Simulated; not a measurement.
## YAu under changes of volume

One of the cells (22.540 Å³/atom); the others are scaled copies at fixed shape and fractional positions:

```
CELL_PARAMETERS angstrom
3.55900 0.00000 0.00000
0.00000 3.55900 0.00000
0.00000 0.00000 3.55900
ATOMIC_POSITIONS crystal
Au 0.00000 0.00000 0.00000
Y 0.50000 0.50000 0.50000
```

```yaml
Program: an electronic-structure code
Functional: PBE
Potentials_or_basis: built-in PAW
Cutoff: "420 eV (not typed: the program's choice for these potentials)"
k_mesh: 8 × 8 × 8
Occupations: fermi-dirac, width 0.05 eV
Spin: no spin polarisation
```

| volume (Å³/atom) | energy over the lowest point (meV/atom) | pressure (GPa) |
| --- | --- | --- |
| 21.188 | 65.71 | 10.5 |
| 21.638 | 40.00 | 7.9 |
| 22.089 | 21.24 | 5.6 |
| 22.540 | 8.73 | 3.5 |
| 22.991 | ? | ? |
| 23.442 | 0.00 | -0.2 |
| 23.892 | 2.72 | -1.7 |

Question: What does the run at 22.991 Å³/atom give?

Answer: Energy over the lowest point 1.84 meV/atom; pressure 1.5 GPa.

Worked out: A Birch-Murnaghan fit of order 3 (a polynomial in V^(-2/3)) to the other rows has its minimum at 23.39 Å³/atom with B0 = V·E''(V) = 85 GPa and B' = 4.5. It gives 1.84 meV/atom at 22.991 Å³/atom, against the run's 1.84, and -dE/dV = 1.5 GPa, against 1.5.

Energies are extrapolated to zero smearing.

Cost: 7 timed runs behind this (PBE single point; inputs of 2 atoms) needed 1.4 to 2.1 s of wall time each (median 1.5 s), on 2 threads of Intel Xeon at 2.7 GHz. Launch command: `dft run input.yaml --threads 2 --pin off --max-ram 5120MiB --backend cpu --events-out ev --progress --plain --runs-dir out`. The hosts were shared with other jobs. The program was a development build.
